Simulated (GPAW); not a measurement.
The system is SiC (Moissanite 3C).

```xyz
2
Lattice="0.0000 2.1790 2.1790 2.1790 0.0000 2.1790 2.1790 2.1790 0.0000" Properties=species:S:1:pos:R:3 pbc="T T T"
Si    0.0000    0.0000    0.0000
C     1.0895    1.0895    1.0895
```

Base run:

- Program: GPAW 26.7.0
- Functional: optPBE-vdW
- Potentials or basis: GPAW PAW data sets (gpaw-data 1.2.1)
- Cutoff: 800 eV
- Basis: pw
- k mesh: 10 × 10 × 10
- Occupations: fermi-dirac, width 0.05 eV
- Spin: no spin polarisation

Its results: band gap on the k mesh 1.53 eV, indirect (least direct gap 4.69 eV).

Question: After a change of settings the same cell gave: band gap on the k mesh 2.00 eV, indirect (least direct gap 5.56 eV). Which change was it?
A. functional from optPBE-vdW to vdW-DF; band points from 60 to 80
B. functional from optPBE-vdW to optB88-vdW
C. functional from optPBE-vdW to TASK
D. functional from optPBE-vdW to mBEEF; band points from 60 to 80

Answer: C.

Not every run made on this cell is shown here.

Cost: 6 timed runs behind this (inputs of 2 atoms) needed 17 s to 1.7 min of wall time each (median 48 s), on one thread of various AMD EPYC and Arm Neoverse processors. For example: optPBE-vdW band structure, 17 s; mBEEF band structure, 94 s. This isn't a like-for-like benchmark. The hosts were shared with other jobs.
